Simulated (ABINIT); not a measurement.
The system is BaC2.

```
Ba C
1.0
    -2.20352    2.20352    3.63449
     2.20352   -2.20352    3.63449
     2.20352    2.20352   -3.63449
Ba C
1 2
Direct
  0.00000 0.00000 0.00000
  0.41299 0.41299 0.00000
  0.58701 0.58701 0.00000
```

The cell comes from a database or a generator and needn't be the stable form of this composition.

| Quantity | Value |
| --- | --- |
| Program | ABINIT 10.8.3 (patched build) |
| Task | relaxation of cell and atoms |
| Functional | LDA |
| Potentials or basis | JTH PAW LDA v2.0 |
| Cutoff | 517 eV |
| k mesh | 9 × 9 × 9 |
| Occupations | fermi-dirac, width 0.05 eV |
| Spin | no spin polarisation |

At the start: pressure -3.8 GPa; volume 23.53 Å³/atom.

Question: How do energy, volume and symmetry change on relaxing?

Answer: Over 8 steps the energy falls by 20.6 meV/atom and the volume is 21.73 Å³/atom (-7.6 %); space group I4/mmm (No. 139, to 0.05 Å).

Step by step:
| step | energy change (eV) | largest force (eV/Å) | pressure (GPa) | volume (Å³) |
| --- | --- | --- | --- | --- |
| 1 | 0.0000 | 0.5544 | -3.77 | 70.59 |
| 2 | -0.0138 | 0.7757 | -2.19 | 69.78 |
| 3 | -0.0333 | 0.6354 | -1.66 | 68.63 |
| 4 | -0.0604 | 0.0047 | 0.32 | 64.90 |
| 5 | -0.0610 | 0.0420 | -0.01 | 65.26 |
| 6 | -0.0613 | 0.0463 | -0.09 | 65.32 |
| 7 | -0.0619 | 0.0258 | -0.12 | 65.30 |
| 8 | -0.0619 | 0.0072 | -0.04 | 65.20 |

Final structure:
```
Ba C
1.0
    -2.13680    2.13680    3.57010
     2.13680   -2.13680    3.57010
     2.13680    2.13680   -3.57010
Ba C
1 2
Cartesian
  0.0000 0.0000 0.0000
  0.0000 0.0000 2.9429
  0.0000 0.0000 4.1973
```

Caveat: this set's barium file shifts pressures by 1.5 GPa and gaps by 0.1 eV against other sets; the atomic spheres overlap.

Time and hardware: the LDA cell relaxation behind this (3 atoms in its input) took 84 s of wall time on 4 MPI ranks of AMD EPYC 9R45 (Zen 5). Command: `mpirun --bind-to none -np 4 abinit run.abi > log 2>&1`. The host was shared with other jobs, which can slow a run.
